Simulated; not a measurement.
GaN: Pb on a Ga site

Level of theory: PBE, collinear spin where a state has unpaired electrons to hold, scalar-relativistic; plane waves to 420 eV (PAW set soft_2), k-mesh 2×2×2 shifted by half a step.

The relaxed host crystal (Kohn–Sham gap 1.71 eV over the whole zone):

```xyz
4
Lattice="3.2184 0.0000 0.0000 -1.6092 2.7872 0.0000 0.0000 0.0000 5.2431" Properties=species:S:1:pos:R:3 pbc="T T T"
Ga    1.6092    0.9291    2.6170
Ga    0.0000    1.8581    5.2386
N     1.6092    0.9291    4.5923
N     0.0000    1.8581    1.9707
```

Supercell of 36 atoms, rows of the matrix [[2,1,1],[-1,1,1],[-1,-2,1]] times the cell vectors; Pb on a Ga site at (0.667, 0.333, 0.499) in fractions of the cell above. Atoms are relaxed at the host's cell; charged cells sit in a uniform background.

Nearest atoms to the Pb atom: in the perfect crystal N 1.97 Å, N 1.97 Å, N 1.97 Å, N 1.98 Å; charge 0: N 2.24 Å, N 2.24 Å, N 2.24 Å, N 2.28 Å; charge -1: N 2.30 Å, N 2.30 Å, N 2.30 Å, N 2.58 Å.

The largest move of an atom from its ideal place is 0.4 Å at charge 0, 0.8 Å at charge -1, so the cell at charge -1 rearranged and didn't merely relax.

```tsv
charge	moment of the cell (μB)	moment on Pb (μB)	gap of the cell on the mesh (eV)	carriers
0	1.00	0.09	0.24	in a band of the host or near its edge
-1	0.00	0.00	1.62	none in the bands
```

On this mesh the host's own supercell has a gap of 3.09 eV.

At charge 0 a carrier lies in a band of the host or at its edge (levels aligned by the semicore states), so it isn't shown to be bound to the defect (semilocal functionals spread carriers too far and can miss a bound one), and no level is taken from that state.

No formation energy is given, since the neutral cell holds a carrier in a band.

Caveats: semilocal functionals make gaps too small, which shifts levels too; small supercell, so energies and levels can be off by tenths of an eV; the atoms kept the symmetry of the start, so a distorted state could lie lower.

Timing: 6 of the runs behind this took 2.6 s to 1.7 min of wall time each (median 14 s), on 8 threads of Arm Neoverse V1. Among them: PBE single point (36 atoms), 4.3 s; PBE cell relaxation (4 atoms), 7.1 s; PBE phonon run, 20 s; PBE relaxation (2 runs, 36 atoms), 53 s to 1.7 min each. Launch command: `dft run input.yaml --threads 8 --pin off --max-ram 16384MiB --backend cpu --events-out ev --progress --plain --runs-dir out`. This isn't a like-for-like benchmark. The machines were shared, so the times are rough. The program was a development build.
